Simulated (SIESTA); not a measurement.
Input of a SIESTA 5.4.2 run:

File CrN.fdf:

```
SystemName                      CrN
SystemLabel                     CrN
NumberOfSpecies                 2
NumberOfAtoms                   2
%block ChemicalSpeciesLabel
  1  24 Cr
  2   7 N
%endblock ChemicalSpeciesLabel

LatticeConstant                 1.0 Ang
%block LatticeVectors
     0.0000000000     2.1998582200     2.1998582200
     2.1998582200     0.0000000000     2.1998582200
     2.1998582200     2.1998582200     0.0000000000
%endblock LatticeVectors
AtomicCoordinatesFormat         Fractional
%block AtomicCoordinatesAndAtomicSpecies
     0.7500000000     0.7500000000     0.7500000000  1  Cr
     0.0000000000     0.0000000000     0.0000000000  2  N
%endblock AtomicCoordinatesAndAtomicSpecies

%block kgrid.MonkhorstPack
   10   0   0  0.0
    0  10   0  0.0
    0   0  10  0.0
%endblock kgrid.MonkhorstPack
XC.Functional                   LDA
XC.Authors                      PW92
PAO.BasisSize                   DZP
PAO.EnergyShift                 0.003 Ry
Mesh.Cutoff                     800 Ry
Spin                            polarized
%block DM.InitSpin
    1   3.000
    2   0.000
%endblock DM.InitSpin
OccupationFunction              FD
ElectronicTemperature           0.05 eV
MaxSCFIterations                200
SCF.MustConverge                false
SCF.Mixer.Method                Pulay
SCF.Mixer.Weight                0.1
SCF.Mixer.History               10
SCF.DM.Tolerance                5.0e-05
SCF.H.Tolerance                 1.0e-03 eV
WriteForces                     true
Charge.Mulliken                 end
BandLinesScale                  ReciprocalLatticeVectors
%block BandLines
    1    0.000000   0.000000   0.000000  \Gamma
   12    0.500000   0.000000   0.500000  X
    6    0.500000   0.250000   0.750000  W
    4    0.375000   0.375000   0.750000  K
   13    0.000000   0.000000   0.000000  \Gamma
   11    0.500000   0.500000   0.500000  L
    8    0.625000   0.250000   0.625000  U
    4    0.500000   0.250000   0.750000  W
    9    0.500000   0.500000   0.500000  L
    8    0.375000   0.375000   0.750000  K
    1    0.625000   0.250000   0.625000  U
    4    0.500000   0.000000   0.500000  X
%endblock BandLines
%block PAO.Basis
  Cr 5
  n=3 0 2
    2.896 0.000
  n=4 0 2
    8.582 0.000
  n=3 1 2
    3.280 0.000
  n=4 1 1
    8.582
  n=3 2 2
    6.330 0.000
%endblock PAO.Basis
```

Potentials or basis: PseudoDojo 0.4 standard (LDA files), DZP (energy shift 0.003 Ry; two zetas on semicore shells).

Run with:

```bash
$ siesta < CrN.fdf > CrN.out 2>&1
```

Estimate the band gap on the k mesh.

none (metal or under the smearing width).

What does it give for the net moment?

1.76 μB per cell.

Estimate the site moments.

Cr +1.91; N -0.15 μB.

Levels at the corners of the path, in eV from the Fermi level:
Spin up:
```tsv
point	band 7	band 8	band 9	band 10	band 11	band 12	band 13	band 14	band 15	band 16
Γ	-5.74	-5.74	-1.25	-1.25	2.92	4.22	4.22	4.22	17.37	17.37
X	-4.03	-4.03	-2.19	-0.60	0.41	0.63	0.63	7.97	11.72	14.91
W	-4.95	-3.98	-2.39	-1.18	-0.26	0.76	1.84	9.41	12.00	14.29
K	-4.49	-4.42	-2.36	-0.95	-0.05	1.12	1.51	8.88	11.59	13.96
Γ	-5.74	-5.74	-1.25	-1.25	2.92	4.22	4.22	4.22	17.37	17.37
L	-5.23	-5.23	-0.86	-0.86	-0.26	2.59	2.59	8.18	9.86	15.91
U	-4.49	-4.42	-2.36	-0.95	-0.05	1.12	1.51	8.88	11.59	13.96
W	-4.95	-3.98	-2.39	-1.18	-0.26	0.76	1.84	9.41	12.00	14.29
L	-5.23	-5.23	-0.86	-0.86	-0.26	2.59	2.59	8.18	9.86	15.91
K	-4.49	-4.42	-2.36	-0.95	-0.05	1.12	1.51	8.88	11.59	13.96
U	-4.49	-4.42	-2.36	-0.95	-0.05	1.12	1.51	8.88	11.59	13.96
X	-4.03	-4.03	-2.19	-0.60	0.41	0.63	0.63	7.97	11.72	14.91
```
Spin down:
```tsv
point	band 7	band 8	band 9	band 10	band 11	band 12
Γ	-5.24	-5.24	0.69	0.69	3.10	5.07
X	-3.79	-3.79	-1.23	1.47	1.87	1.88
W	-4.72	-3.80	-1.41	0.29	1.61	2.16
K	-4.39	-4.05	-1.25	0.84	1.31	2.65
Γ	-5.24	-5.24	0.69	0.69	3.10	5.07
L	-4.71	-4.71	0.95	1.00	1.00	3.51
U	-4.39	-4.05	-1.25	0.84	1.31	2.65
W	-4.72	-3.80	-1.41	0.29	1.61	2.16
L	-4.71	-4.71	0.95	1.00	1.00	3.51
K	-4.39	-4.05	-1.25	0.84	1.31	2.65
U	-4.39	-4.05	-1.25	0.84	1.31	2.65
X	-3.79	-3.79	-1.23	1.47	1.87	1.88
```

Caveat: the basis of atomic orbitals isn't converged, which shifts pressures, moduli and gaps; a cell with one magnetic atom can't hold antiferromagnetic order, which such compounds often take. With open d or f shells a metallic result of LDA can be an artefact of self-interaction; +U or a hybrid may open a gap.

Timing: the LDA band structure behind this (2 atoms in its input) needed 2.4 min (wall time) on one thread of Intel Xeon 6975P-C (Granite Rapids). The host was shared, so the time is rough.
